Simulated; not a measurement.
PbO (Litharge):

```
CELL_PARAMETERS angstrom
3.99000 0.00000 0.00000
0.00000 3.99000 0.00000
0.00000 0.00000 5.01000
ATOMIC_POSITIONS crystal
Pb 0.50000 0.00000 0.76000
Pb 0.00000 0.50000 0.24000
O 0.50000 0.50000 0.00000
O 0.00000 0.00000 0.00000
```

Base run:

* Program: an electronic-structure code
* Functional: HSE06 form with a typed share of exact exchange
* Potentials or basis: built-in PAW
* Cutoff: 420 eV (not typed: the program's choice for these potentials)
* k mesh: 4 × 4 × 3
* Occupations: fermi-dirac, width 0.05 eV
* Spin: no spin polarisation

Its results: band gap on the k mesh 1.40 eV, indirect (least direct gap 2.53 eV); pressure 1.4 GPa; largest force 0.274 eV/Å.

Q: After a change of settings the same cell gave: band gap on the k mesh 1.81 eV, indirect (least direct gap 3.21 eV); pressure -0.9 GPa; largest force 0.647 eV/Å. Which change was it?
A. functional from HSE06 form with a typed share of exact exchange to HSE06; share of exact exchange from 0.1 to 0.25
B. share of exact exchange from 0.1 to 0.35
C. share of exact exchange from 0.1 to 0.15
D. share of exact exchange from 0.1 to 0

A: A.

Caveats: odd divisions of the mesh miss points on the zone boundary, where band edges often lie, so the gap on the mesh can be too wide; spin-orbit coupling is left out, which as a rule narrows the gap of such compounds by several tenths of an eV; the PAW data sets come from PBE, with cores solved anew for the run's functional, which leaves a small shift of forces and pressure; the thresholds are loose for stress.

Timing: 6 timed runs behind this (inputs of 4 atoms) took 1.9 to 41 s of wall time each (median 33 s), on 2 threads of Arm Neoverse N1. Among them: HSE06 single point, 35 s. Launch command: `dft run input.yaml --threads 2 --pin off --max-ram 5632MiB --backend cpu --events-out ev --progress --plain --runs-dir out`. The hosts were shared, so the times are rough. The program was a development build.
